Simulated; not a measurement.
**AlCu₃: what symmetry allows forces and stress to be**

```xyz
4
Lattice="0.0000 2.8608 2.8608 2.9186 -0.0578 2.9186 2.8608 2.8608 0.0000" Properties=species:S:1:pos:R:3 pbc="T T T"
Al    0.0000    0.0000    0.0000
Cu    2.8897    2.8320    2.8897
Cu    1.5282    1.3326    1.5282
Cu    4.2512    4.3313    4.2512
```

Method: DFT PBE, scalar-relativistic, plane waves, PAW.

Settings: cutoff 420 eV, Γ-centred mesh 12×12×12 on the computed 4-atom cell, Gaussian smearing of 0.10 eV; no spin polarisation.

This distorted cell has space group R-3m, with 12 operations.

Q: Without a calculation: in which directions can each atom feel a force?

A: A force must be left unchanged by every operation that keeps its atom in place, so it lies in the space that those operations leave fixed. Atoms that the group maps onto each other feel forces of one size.
```json
{"atom": "Al1", "site symmetry": "-3m", "operations at the site": "12", "equivalent to atom": "1", "allowed force (Cartesian)": "none"}
{"atom": "Cu2", "site symmetry": "-3m", "operations at the site": "12", "equivalent to atom": "2", "allowed force (Cartesian)": "none"}
{"atom": "Cu3", "site symmetry": "3m", "operations at the site": "6", "equivalent to atom": "3", "allowed force (Cartesian)": "along (0.58, -0.58, 0.58)"}
{"atom": "Cu4", "site symmetry": "3m", "operations at the site": "6", "equivalent to atom": "3", "allowed force (Cartesian)": "along (0.58, -0.58, 0.58)"}
```

That leaves 1 independent force component of 12. A relaxation in this cell that keeps the symmetry moves the atoms in these directions alone.

Q: And the stress tensor?

A: It must be invariant under the point group, which leaves 2 independent components: xx = yy, xx = zz, yy = zz, yz = xy. Further linear relations between components hold in this frame.

Q: Do the computed values obey this?

A: Yes. Forces (eV/Å):
```
Al1  0.000  0.000  0.000
Cu2  0.000  0.000  0.000
Cu3 -0.493  0.493 -0.493
Cu4  0.493 -0.493  0.493
```

Stress (GPa, compression positive, xx yy zz yz xz xy): 7.57 7.57 7.57 1.66 -1.66 1.66. The program imposes the same operations on density, forces and stress, so this confirms the analysis and is no independent test of the calculation.

Time and hardware: the PBE single point behind this (4 atoms in its input) took 7.6 s of wall time on one thread (processor not recorded). The program was a development build.
